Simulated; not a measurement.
A first try at a reaction energy of KMgF3 from KF and MgF2, using the Python package of the program (0.2.0).

The script reads `kmgf3_kmgf3_pm_3m.extxyz`:
```text
5
Lattice="3.9859 0.0 0.0 0.0 3.9859 0.0 0.0 0.0 3.9859" Properties=species:S:1:pos:R:3 pbc="T T T"
K     1.99295000    1.99295000    1.99295000
Mg    0.00000000    0.00000000    0.00000000
F     1.99295000    0.00000000    0.00000000
F     0.00000000    1.99295000    0.00000000
F     0.00000000    0.00000000    1.99295000
```

`kmgf3_kf_fm_3m.cif`
```cif
data_KF
_cell_length_a 3.778567
_cell_length_b 3.778567
_cell_length_c 3.778567
_cell_angle_alpha 60.00000
_cell_angle_beta 60.00000
_cell_angle_gamma 60.00000
_symmetry_space_group_name_H-M 'P 1'
_symmetry_Int_Tables_number 1
loop_
_symmetry_equiv_pos_as_xyz
'x, y, z'
loop_
_atom_site_label
_atom_site_type_symbol
_atom_site_fract_x
_atom_site_fract_y
_atom_site_fract_z
K1 K    0.000000    0.000000    0.000000
F2 F    0.500000    0.500000    0.500000
```

`kmgf3_mgf2_p4_2_mnm.vasp`
```text
MgF2
1.0
   4.62500000    0.00000000    0.00000000
   0.00000000    4.62500000    0.00000000
   0.00000000    0.00000000    3.05200000
Mg F
2 4
Direct
   0.00000000    0.00000000    0.00000000
   0.50000000    0.50000000    0.50000000
   0.30300000    0.30300000    0.00000000
   0.19700000    0.80300000    0.50000000
   0.69700000    0.69700000    0.00000000
   0.80300000    0.19700000    0.50000000
```

`run_reaction.py`:
```python
# -*- coding: utf-8 -*-
"""Reaction energy of KMgF3 from KF and MgF2, after relaxing atoms and volume at fixed cell shape."""

from collections import Counter
import warnings

import dft as az
from ase.io import read
import numpy as np


def solve(name, crystal):
    calc = (
        crystal.calculation()
        .functional("pbe", dispersion="d3bjatm")
        .basis(35 * az.Ry)
        .scf(tolerance=1e-08)
        .kpoints(4, 4)
        .occupations("fixed")
        .stress()  # GPa
    )
    calc = calc.relax(force_tolerance=0.03, max_steps=30, fix_cell=["shape"])
    return calc.run(threads=1)


def counts(outcome):
    return Counter(site.symbol for site in outcome.lattice.sites)


def volume_per_atom(outcome):
    return abs(np.linalg.det(outcome.lattice.cell_ang)) / len(outcome.lattice.sites)

warnings.simplefilter("ignore", az.DeckWarning)

phases = {}
kmgf3_pm_3m = az.Crystal.from_extxyz("kmgf3_kmgf3_pm_3m.extxyz")
phases["KMgF3 Pm-3m"] = kmgf3_pm_3m
atoms = read("kmgf3_kf_fm_3m.cif")
kf_fm_3m = az.Crystal.from_ase(atoms)
phases["KF Fm-3m"] = kf_fm_3m
atoms = read("kmgf3_mgf2_p4_2_mnm.vasp", format="vasp")
mgf2_p4_2_mnm = az.Crystal.from_ase(atoms)
phases["MgF2 P4_2/mnm"] = mgf2_p4_2_mnm

done = {name: solve(name, crystal) for name, crystal in phases.items()}

# balance the reaction cell by cell
elements = sorted(counts(done["KMgF3 Pm-3m"]))
matrix = np.array([[counts(done[name])[e] for name in ("KF Fm-3m", "MgF2 P4_2/mnm")] for e in elements], float)
x = np.linalg.lstsq(matrix, [counts(done["KMgF3 Pm-3m"])[e] for e in elements], rcond=None)[0]
energy = done["KMgF3 Pm-3m"].report["free_energy_ev"] - sum(k * done[name].report["free_energy_ev"] for k, name in zip(x, ("KF Fm-3m", "MgF2 P4_2/mnm")))
n = len(done["KMgF3 Pm-3m"].lattice.sites)
before = sum(k * len(done[name].lattice.sites) * volume_per_atom(done[name]) for k, name in zip(x, ("KF Fm-3m", "MgF2 P4_2/mnm"))) / n
print(f"{x[0]:.3f} cells of KF Fm-3m + {x[1]:.3f} cells of MgF2 P4_2/mnm -> 1 cell of KMgF3 Pm-3m")
print(f"reaction energy {1000 * energy / n:+.1f} meV/atom ({96.4853 * energy / n:+.2f} kJ per mole of atoms)")
print(f"volume per atom {before:.3f} -> {volume_per_atom(done['KMgF3 Pm-3m']):.3f} A^3")
```

```console
$ python run_reaction.py
Traceback (most recent call last):
  File "run_reaction.py", line 45, in <module>
    done = {name: solve(name, crystal) for name, crystal in phases.items()}
                  ~~~~~^^^^^^^^^^^^^^^
  File "run_reaction.py", line 18, in solve
    .kpoints(4, 4)
     ~~~~~~~^^^^^^
  ...
dft.errors.InputError: .kpoints: what is read by position is the divisions, one whole number for all three axes or three, or the one word "gamma", got (4, 4). The rest is named: spacing=, density=, length=, shift= (mesh steps: half a step is 0.5), center=, and points= for k-points listed one by one  [kpoints.mp_grid.grid]
```
(Library frames cut from the traceback.)

Find the fault and give the corrected script.

The fault: the mesh has two divisions, not one or three. The change:

```diff
--- before
+++ after
@@ -17,3 +17,3 @@
         .scf(tolerance=1e-08)
-        .kpoints(4, 4)
+        .kpoints(spacing=0.44)
         .occupations("fixed")
```

After the fix:

Running `python run_reaction.py` prints:
```text
1.000 cells of KF Fm-3m + 0.500 cells of MgF2 P4_2/mnm -> 1 cell of KMgF3 Pm-3m
reaction energy -86.7 meV/atom (-8.37 kJ per mole of atoms)
volume per atom 14.368 -> 13.011 A^3
```

Caveats:
- The program warned that this SCF threshold is loose for forces or stresses.
- Atoms and volume are relaxed with the cell's shape held, which in cells of lower than cubic symmetry can hide stresses and shift volumes.
- The cells come from databases of deposited and of computed structures, and not all need be stable phases.
- The reactants and the product are the structures named, not necessarily the lowest of each compound, so sign and change of volume hang on that choice. A semilocal functional's error on such energies is often 0.05 to 0.1 eV an atom, and 0.1 to 0.3 eV against gases such as O2 or F2.
- The script silences the warnings on its input, which a real study should read.
- Wall time of the script: 24 s on 1 thread of Arm Neoverse V1, with other jobs on the host, peak memory 0.47 GiB.

(A comment or docstring line of the script was reworded after the run, the code is as it ran; lines on the test bed's own set-up are left out of the output.)
